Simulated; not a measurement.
# MgTe (P6_3/mmc) in the unnamed code: band structure with HSE06

Aim: the band structure of MgTe with HSE06.

Everything below comes from runs of the unnamed code. Logs are shortened: lines on timing, memory, paths and dates and some standing lists are left out, and cuts for length are marked.

## 1. The crystal as given

Symmetry: P6_3/mmc, No. 194, hexagonal system. The conventional cell has a = 4.214 Å, b = 4.214 Å, c = 6.862 Å, α = 90.00°, β = 90.00°, γ = 120.00°. Te (site symmetry -6m2) is surrounded by 6 Mg at 2.98 Å. Mg (site symmetry -3m) has 6 Te at 2.98 Å as nearest neighbours.

The cell comes from a database or a generator and needn't be the stable form of this composition.

## 2. Band structure, HSE06

Input file input:

```
crystal:
  lattice:
    - [4.2142942202, 0.0, 0.0]
    - [-2.1071471101, 3.6496858537, 0.0]
    - [0.0, 0.0, 6.86211178]
  atoms:
    - { symbol: Te, position: [0.6666666667, 0.3333333333, 0.75] }
    - { symbol: Te, position: [0.3333333333, 0.6666666667, 0.25] }
    - { symbol: Mg, position: [0.0, 0.0, 0.0] }
    - { symbol: Mg, position: [0.0, 0.0, 0.5] }
hamiltonian:
  xc: hse06
  pseudopotentials: { kind: paw }
kpoints:
  mp_grid: { grid: [6, 6, 4] }
  band_path:
    path:
      - [[0.0, 0.0, 0.0], [0.5, 0.0, 0.0], [0.3333333333, 0.3333333333, 0.0], [0.0, 0.0, 0.0], [0.0, 0.0, 0.5], [0.5, 0.0, 0.5], [0.3333333333, 0.3333333333, 0.5], [0.0, 0.0, 0.5]]
      - [[0.5, 0.0, 0.5], [0.5, 0.0, 0.0]]
      - [[0.3333333333, 0.3333333333, 0.0], [0.3333333333, 0.3333333333, 0.5]]
    npoints: 4
scf:
  occupations: { method: fermi_dirac, width: 0.05 }
  n_extra_bands: 10
output:
  forces: true
  stress: true
  eigenvalues: true
  fatbands: false
  write_density: true
  write_potential: true
  elf: true
  volumetric_format: npy
```

Potentials or basis: unnamed-code PAW.

Output:

```text
Warning: output.stress: scf.convergence.dr2_threshold = 1e-7 eV (the SCF's general default) is looser than the 4e-10 eV advised for a printed stress (1e-10 eV for each atom of the cell: 4). What an SCF threshold leaves in a stress goes as its square root, and in the free energy as the threshold itself, and one threshold admits the most on a small cell: of the crystals measured, under no hybrid functional and no lock of the moments, on runs that ended without the residual-converged pass, on stresses that held no estimate of that error, the worst erred by over 100 MPa in a component at 1e-7 eV an atom and by under 5 at 1e-10. Set scf.convergence.dr2_threshold to 4e-10 eV or tighter. The threshold is an SCF's pass mark: one that does not reach it within its budget of iterations ends unconverged, or closes short of it on a stop that the run arms, and scf.convergence.dr2_threshold's page says what that costs each kind of run
Warning: output.stress: scf.exx.energy_threshold = 1e-6 eV is looser than the 4e-8 eV advised for a stress under a hybrid functional (1e-8 eV for each atom of the cell: 4). Every SCF of the exchange loop can meet its threshold on dr2 while the loop round them stops early: no threshold on dr2 bounds what that leaves in the stress. Set scf.exx.energy_threshold to 4e-8 eV or tighter. The threshold is the loop's pass mark: a loop that does not reach it within its budget of cycles ends unconverged, and scf.exx.energy_threshold's page has the law
scf.n_extra_bands = 10 over 26 filled bands (N_el = 52.0): the run solves 36 bands
GPUs: using 1 of 1 available (devices: 1).
Engine: dft, x86_64-unknown-linux-gnu
Pseudopotentials: kind: paw
Pseudopotential: Te, paw, valence charge 16, recommended cutoff 420 eV (normal), Te.paw
Pseudopotential: Mg, paw, valence charge 10, recommended cutoff 420 eV (normal), Mg.paw
Functional definition: HSE06
  parameter a = 0.25
  parameter omega = 0.11/bohr
  exchange = pbe_x - a*pbe_x_sr(omega) + a*exact_x_sr(omega)
  correlation = pbe_c
device memory: the entry about to start is reckoned to put 1.2 GiB on a device that reports 59.5 GiB free (of which the cap on the GPU budget leaves the run 18.0 GiB)
GPU FFT provider: cuFFT
GPU libraries: cuBLAS 13.8.2, cuFFT 12.4.0, cuSOLVER 12.3.4
Crystal: 4 atoms, lattice volume = 105.545 Å³
Basis set: ecut = 420 eV, 2045 PW (Γ), exchange–correlation on 60×60×96 points (8 copies of the dense FFT grid, shifted against one another)
Bands: 36, of which v1, the nominal top of the filled ones, is band 26 counted from 1 (25 counted from 0)
Symmetry: 24 space group operations
Space group: P63/mmc (ITA 194), of the structure as read, at distance tolerance 4.7e-5 Å
k-points: 21 of 144
Non-local potential: Te, projectors of the file, l = 0: 2, l = 1: 2, l = 2: 2, l = 3: 2
Non-local potential: Mg, projectors of the file, l = 0: 3, l = 1: 2, l = 2: 1
PAW form: soft (Blöchl's): semilocal exchange-correlation on the pseudo side does not see the compensation charge
PAW frozen core: Te, regenerated for the run's functional, and the local potential with it (the file was generated under x = pbe(κ = 0.804, μ = 0.2195149727645171), c = pbe(β = 0.06672455060314922))
PAW frozen core: Mg, regenerated for the run's functional, and the local potential with it (the file was generated under x = pbe(κ = 0.804, μ = 0.2195149727645171), c = pbe(β = 0.06672455060314922))
PAW one-centre angular grid: Te, 590 points (default); XC on 64 Gauss nodes
PAW one-centre angular grid: Mg, 110 points (default); XC on 96 Gauss nodes
Initial density: superposition of atomic densities (neutral atoms: chi_scale 0, normalization atom), corrected by the library's trained network
Initial wavefunctions: pseudopotential atomic-orbital guess
GPU buffer pool allocated for 43200 grid points (all kernels)
GPU transforms: local potential and band sums: pruned to the plane-wave sphere, on 30×30×45
Functional: x = pbe(κ = 0.804, μ = 0.2195149727645171), c = pbe(β = 0.06672455060314922), warm-up for x = pbe(κ = 0.804, μ = 0.2195149727645171) + 0.25 (exact − pbe) at short range (hse, ω = 0.20786987370883472 Å⁻¹), c = pbe(β = 0.06672455060314922); HSE06 as pw.x's `hse` composes it (authors' and Libxc's form: `xc: wpbeh`)
SCF iter   1: F=—  HF=-17810.847489 eV  |F-HF|=—  |Δ(HF+E_count)|=         —  Δρ=1.10e-3  dr2=1.57e-3  ethr=1.77e-3  ⟨swp⟩=12.0  Hψ=3605  notcnv=0
preconditioner: auto → none  [insulator: Δε(μ)=0.828 eV  Ē_g=10.182 eV  σ=0.050 eV  W_gap=1.00  n_scr=22 (ndim 8)  ℏωp=14.5 eV  f_vac=0.003  D(μ)=0.00/eV (n_scr^D=0)]
SCF iter   2: F=—  HF=-17810.847999 eV  |F-HF|=—  |Δ(HF+E_count)|=   5.10e-4  Δρ=5.07e-4  dr2=2.50e-4  ethr=3.02e-6  ⟨swp⟩=5.6  Hψ=2289  notcnv=0  defer=9
iter 3 solved again at ethr=7.70e-9 eV; its pass at ethr=4.80e-7 eV (dr2=4.00e-6 eV) is discarded
SCF iter   3: F=-17810.848158 eV  HF=-17810.848153 eV  |F-HF|=5.63e-6  |Δ(HF+E_count)|=   1.54e-4  Δρ=7.90e-5  dr2=3.75e-6  ethr=7.70e-9  ⟨swp⟩=3.1  Hψ=3036  notcnv=0
SCF 1 stopped early in 3 iterations: F = -17810.848158 eV  dr2 = 3.75e-6
device memory: the entry about to start is reckoned to put 1.5 GiB (of the 1.6 GiB reckoned in all, the device holds 0.1 GiB already) on a device that reports 59.4 GiB free (of which the cap on the GPU budget leaves the run 17.9 GiB)
GPU FFT provider: cuFFT
GPU libraries: cuBLAS 13.8.2, cuFFT 12.4.0, cuSOLVER 12.3.4
Initial density: handed on by an earlier stage of this run
Initial wavefunctions: those handed on with the density
GPU buffer pool allocated for 43200 grid points (all kernels)
GPU transforms: local potential and band sums: pruned to the plane-wave sphere, on 30×30×45
Functional: x = pbe(κ = 0.804, μ = 0.2195149727645171) + 0.25 (exact − pbe) at short range (hse, ω = 0.20786987370883472 Å⁻¹), c = pbe(β = 0.06672455060314922); HSE06 as pw.x's `hse` composes it (authors' and Libxc's form: `xc: wpbeh`)
Exchange kernel: α = 0.2500, screened, ω = 0.2079 Å⁻¹, Wigner–Seitz truncation, v(0) = 1046.8585 eV·Å³, q-mesh 6×6×4, nearest image of the exchange supercell L = 25.29 Å, pair-density grid 20×20×30, without the augmentation charges, whose exchange is taken in its separable form by FFT convolution over the k-point mesh (sized by the pseudopotential files, 25×25×48 at the most), smooth part of the exact exchange by density-matrix convolution in up to 5.74 GiB of GPU memory as planned if the GPU has room (build and FFT work areas not counted)
Frozen-core exchange: fock
SCF iter   1: F=—  HF=-17820.760619 eV  |F-HF|=—  |Δ(HF+E_count)|=         —  Δρ=3.58e-3  dr2=1.03e-2  ethr=7.22e-8  ⟨swp⟩=10.0  Hψ=4087  notcnv=0
preconditioner: auto → none  [insulator: Δε(μ)=1.493 eV  Ē_g=11.478 eV  σ=0.050 eV  W_gap=1.00  n_scr=22 (ndim 8)  ℏωp=14.5 eV  f_vac=0.002  D(μ)=0.00/eV (n_scr^D=0)]
SCF iter   2: F=—  HF=-17820.755819 eV  |F-HF|=—  |Δ(HF+E_count)|=   4.80e-3  Δρ=1.36e-3  dr2=1.68e-3  ethr=7.22e-8  ⟨swp⟩=5.0  Hψ=2855  notcnv=0
SCF iter   3: F=—  HF=-17820.762036 eV  |F-HF|=—  |Δ(HF+E_count)|=   6.22e-3  Δρ=6.51e-4  dr2=3.50e-4  ethr=7.22e-8  ⟨swp⟩=4.6  Hψ=2677  notcnv=0
SCF iter   4: F=—  HF=-17820.761947 eV  |F-HF|=—  |Δ(HF+E_count)|=   8.95e-5  Δρ=1.42e-4  dr2=1.84e-5  ethr=7.22e-8  ⟨swp⟩=3.7  Hψ=1679  notcnv=0
SCF iter   5: F=-17820.762006 eV  HF=-17820.762006 eV  |F-HF|=1.90e-7  |Δ(HF+E_count)|=   5.92e-5  Δρ=3.53e-5  dr2=1.43e-6  ethr=2.21e-8  ⟨swp⟩=4.4  Hψ=1699  notcnv=0
SCF 2 stopped early in 5 iterations: F = -17820.762006 eV  dr2 = 1.43e-6
hybrid outer 1: dexx = +7.186e-3 eV, tail = 1.38e-4 eV
GPU FFT provider: cuFFT
GPU libraries: cuBLAS 13.8.2, cuFFT 12.4.0, cuSOLVER 12.3.4
GPU buffer pool allocated for 43200 grid points (all kernels)
GPU transforms: local potential and band sums: pruned to the plane-wave sphere, on 30×30×45
Exchange kernel: α = 0.2500, screened, ω = 0.2079 Å⁻¹, Wigner–Seitz truncation, v(0) = 1046.8585 eV·Å³, q-mesh 6×6×4, nearest image of the exchange supercell L = 25.29 Å, pair-density grid 20×20×30, without the augmentation charges, whose exchange is taken in its separable form by FFT convolution over the k-point mesh (sized by the pseudopotential files, 25×25×48 at the most), smooth part of the exact exchange by density-matrix convolution in up to 5.74 GiB of GPU memory as planned if the GPU has room (build and FFT work areas not counted)
Frozen-core exchange: fock
SCF iter   1: F=—  HF=-17820.762060 eV  |F-HF|=—  |Δ(HF+E_count)|=         —  Δρ=3.38e-5  dr2=1.70e-6  ethr=1.32e-6  ⟨swp⟩=4.0  Hψ=1623  notcnv=0
preconditioner: auto → none  [insulator: Δε(μ)=1.494 eV  Ē_g=11.470 eV  σ=0.050 eV  W_gap=1.00  n_scr=22 (ndim 8)  ℏωp=14.5 eV  f_vac=0.003  D(μ)=0.00/eV (n_scr^D=0)]
SCF iter   2: F=—  HF=-17820.762060 eV  |F-HF|=—  |Δ(HF+E_count)|=   6.29e-7  Δρ=1.07e-5  dr2=9.89e-8  ethr=3.18e-9  ⟨swp⟩=3.8  Hψ=1930  notcnv=0
SCF iter   3: F=—  HF=-17820.762060 eV  |F-HF|=—  |Δ(HF+E_count)|=   1.85e-7  Δρ=4.44e-6  dr2=1.76e-8  ethr=1.36e-10  ⟨swp⟩=5.0  Hψ=1978  notcnv=0  defer=8
SCF iter   4: F=-17820.762060 eV  HF=-17820.762060 eV  |F-HF|=5.09e-11  |Δ(HF+E_count)|=   5.78e-9  Δρ=1.21e-6  dr2=8.38e-10  ethr=2.96e-11  ⟨swp⟩=3.4  Hψ=1736  notcnv=0
SCF 3 converged in 4 iterations: F = -17820.762060 eV  dr2 = 8.38e-10
  Residual-converged pass: ⟨swp⟩=3.0  Hψ=1479  notcnv=0  max |occ|·‖R‖ = 2.4e-6 eV (tolerance 2.4e-6 eV)  dr2=8.38e-10  dr2_onsite=6.81e-11  max |Δocc| = 1.8e-16
hybrid outer 2: dexx = +2.532e-7 eV, tail = 3.13e-8 eV, Δε = 3.78e-3 eV (about 1.62e-4 eV left of the loop's levels)
device memory: the entry about to start is reckoned to put 0.8 GiB on a device that reports 59.4 GiB free (of which the cap on the GPU budget leaves the run 18.0 GiB)
NSCF: frozen V_eff on 39 k-points, pencils in batches of 32, up to order 160
hybrid SCF converged: 2 outer / 9 inner (+3 warm-up), last move |dexx| = 2.53e-7 eV, tail = 3.13e-8 eV
Stability not checked: this state was not tested for a lower state beside it, because the functional holds exact exchange (a hybrid, or Hartree-Fock), whose exchange loop this test does not read (fock_operator; see scf.lower_state_search)
Free energy (F): -17820.762060 eV
Frozen-core exchange: fock
Harris-Foulkes:  -17820.762060 eV  (|F-HF|=5.09e-11)
Internal energy: -17820.762060 eV  (E = F + TS)
E sigma→0 (E₀):  -17820.762060 eV
Entropy (-TS):   -0.000000 eV (-0.000 meV/atom)
Fermi energy:    7.961381 eV
--- Per-component energies (eV) ---
  E_band       = -1340.816813
  E_kinetic    = 514.098904
  E_local      = -5612.971939  (includes V_loc(G=0)·N_el)
  E_nonlocal   = -433.083818
  E_hartree    = 2717.324841
  E_xc         = -248.972601
  E_vxc        = -229.761982  (∫ρ·V_xc dr)
  E_exx        = -193.239282  (= α·E_x^exact, valence–valence)
  E_paw        = -9786.929825  (= ΣΔE_a)
  E_vpaw       = -627.270675  (= ΣTr[D̂ρ^β])
  E_aug_tail   = -0.000372  (compensation charges beyond the density's cutoff)
  E_ewald      = -4776.556788
  E_core_change = -0.431181  (= ΣΔE_core)
  E_smearing   = -0.000000  (= −TS)
  E_closure    = 0.000002  (closes the sum)
  Σ components = -17820.762060   (vs F -17820.762060, Δ=0.00e0)
--- Forces (eV/Å), atoms counted from 1 ---
  atom   1  Te     0.00000000    -0.00000000    -0.00000000
  atom   2  Te    -0.00000000     0.00000000     0.00000000
  atom   3  Mg    -0.00000000     0.00000000     0.00000000
  atom   4  Mg     0.00000000     0.00000000     0.00000000
  max |Σ_I F_I| component: 3.61e-20 eV/Å
--- Stress (GPa, compression-positive) ---
       -0.541608       0.000000      -0.000000
       -0.000000      -0.541608       0.000000
       -0.000000       0.000000      -0.580010
  P = ⅓ Tr σ = -0.5544 GPa (-5.544 kbar)
--- Band table (eV; the first three rows and the last of 21) ---
  k-point 0: bands = ["-74.0676", "-74.0672", "-38.9641", "-38.9626", "-38.9626", "-38.9617", "-38.9617", "-38.9567", "-30.8742", "-30.8742", "-30.8723", "-30.8723", "-30.8698", "-30.8698", "-30.8698", "-30.8698", "-30.8658", "-30.8649", "-5.3564", "-4.0741", "1.9034", "6.5914", "6.5914", "7.0503", "7.0503", "7.2233", "9.9216", "10.9340", "13.1510", "13.4176", "13.4176", "14.4683", "14.4683", "14.7973", "14.7973", "15.2236"]
  k-point 1: bands = ["-74.0675", "-74.0673", "-38.9630", "-38.9624", "-38.9624", "-38.9618", "-38.9618", "-38.9578", "-30.8739", "-30.8739", "-30.8726", "-30.8726", "-30.8698", "-30.8698", "-30.8698", "-30.8698", "-30.8657", "-30.8650", "-5.2114", "-4.3236", "2.5098", "5.9606", "6.6617", "6.6617", "6.9879", "6.9879", "10.5804", "10.9807", "13.1235", "13.1235", "13.5632", "13.5632", "13.7282", "15.1878", "16.1177", "16.1455"]
  k-point 2: bands = ["-74.0674", "-74.0674", "-38.9621", "-38.9621", "-38.9621", "-38.9621", "-38.9604", "-38.9604", "-30.8733", "-30.8733", "-30.8733", "-30.8733", "-30.8698", "-30.8698", "-30.8698", "-30.8698", "-30.8653", "-30.8653", "-4.8156", "-4.8156", "4.0342", "4.0342", "6.8286", "6.8286", "6.8286", "6.8286", "10.9836", "10.9836", "13.0532", "13.0532", "13.0532", "13.0532", "14.5016", "14.5016", "16.8786", "16.8786"]
  k-point 20: bands = ["-74.0674", "-74.0674", "-38.9630", "-38.9630", "-38.9629", "-38.9629", "-38.9604", "-38.9604", "-30.8738", "-30.8738", "-30.8737", "-30.8737", "-30.8686", "-30.8686", "-30.8683", "-30.8683", "-30.8640", "-30.8640", "-3.7580", "-3.7580", "2.9752", "2.9752", "3.2963", "3.2963", "6.4588", "6.4588", "11.4057", "11.4057", "11.4172", "11.4172", "14.6671", "14.6671", "15.7933", "15.7933", "16.5956", "16.5956"]
```

Run time: 97 s. Hardware: 1 × NVIDIA H100 80GB HBM3 with 2 threads of AMD EPYC 7R13 (Zen 3), shared host; peak memory 3.2 GiB.

Results:

```
Free energy             : -17820.7621 eV
Pressure                : -0.6 GPa
Band gap on the k mesh  : 1.49 eV, indirect (least direct gap 2.70 eV)
Band gap along the path : 1.49 eV, indirect (least direct gap 2.70 eV)
```

Levels at the corners of the path, in eV from the valence-band top:
```csv
point,band 24,band 25,band 26,band 27,band 28,band 29
Γ,-0.17,-0.17,0.00,2.70,3.71,5.93
M,-2.06,-1.98,-0.64,2.95,3.12,4.04
K,-3.04,-2.35,-2.35,1.49,6.66,6.99
Γ,-0.17,-0.17,0.00,2.70,3.71,5.93
A,-0.39,-0.39,-0.39,3.76,3.76,5.83
L,-1.60,-1.46,-1.46,2.83,2.83,4.35
H,-3.93,-0.76,-0.76,4.18,4.18,4.19
A,-0.39,-0.39,-0.39,3.76,3.76,5.83
L,-1.60,-1.46,-1.46,2.83,2.83,4.35
M,-2.06,-1.98,-0.64,2.95,3.12,4.04
K,-3.04,-2.35,-2.35,1.49,6.66,6.99
H,-3.93,-0.76,-0.76,4.18,4.18,4.19
```

Caveat: spin-orbit coupling is left out, which moves the levels of the heavy elements; the PAW data sets come from PBE, with cores solved anew for the run's functional, which leaves a small shift of forces and pressure; the thresholds are loose for stress.
